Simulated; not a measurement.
**Th2N3: all-electron results**

```xyz
5
Lattice="3.8855 0.0000 0.0000 -1.9427 3.3649 0.0000 0.0000 0.0000 6.1846" Properties=species:S:1:pos:R:3 pbc="T T T"
Th    0.0000    2.2433    1.4947
Th    1.9427    1.1216    4.6899
N     0.0000    0.0000    0.0000
N     0.0000    2.2433    4.0183
N     1.9427    1.1216    2.1663
```

Atoms are numbered in the order listed.

The cell is a measured one (Crystallography Open Database entry 4328598); the temperature and pressure of the measurement aren't taken into account, and nothing was relaxed.

No spin–orbit coupling, which matters for the heavy atoms here.

All numbers are computed: DFT, PBE, all-electron LAPW, scalar-relativistic; DFT, PBE, PAW with the program's default frozen-core files, scalar-relativistic.

For LAPW: a Γ-centred 6×6×4 k mesh, Fermi–Dirac smearing of 0.02 eV, basis error target 0.5 meV/atom, no spin polarisation; the mesh is coarse along some axis. PAW takes a cutoff of 420 eV at this cell. The runs share mesh, smearing and spin set-up. Values come from LAPW unless marked.

| Item | Value |
| --- | --- |
| Pressure at this cell | 0.88 GPa |
| Band gap | none: with an odd electron count and no spin polarisation the bands can't all be full, a metal in this set-up (spin order or a larger cell could open a gap) |
| Stress xx, yy, zz (compression positive) | 1.85, 1.85, -1.06 GPa |
| Largest force | 0.710 eV/Å on Th1 |
| Density of states at the Fermi level (0.2 eV bin) | 4.63 states/eV per cell |
| Löwdin charges (with 0.07 e of the cell spilling out of the atomic basis, so their sizes and signs hang on that basis) | Th1 0.80, N3 -0.63, N4 -0.45 e |
| Bader charges (from the PAW run) | Th1 +2.33, N3 -1.61, N4 -1.52 e |
| Volume per atom | 16.17 Å³ |

Time and hardware: of two timed runs behind this (inputs of 5 atoms), the shorter needed 35 s of wall time and the longer 96 s, on 2 threads (processor not recorded). The program was a development build.
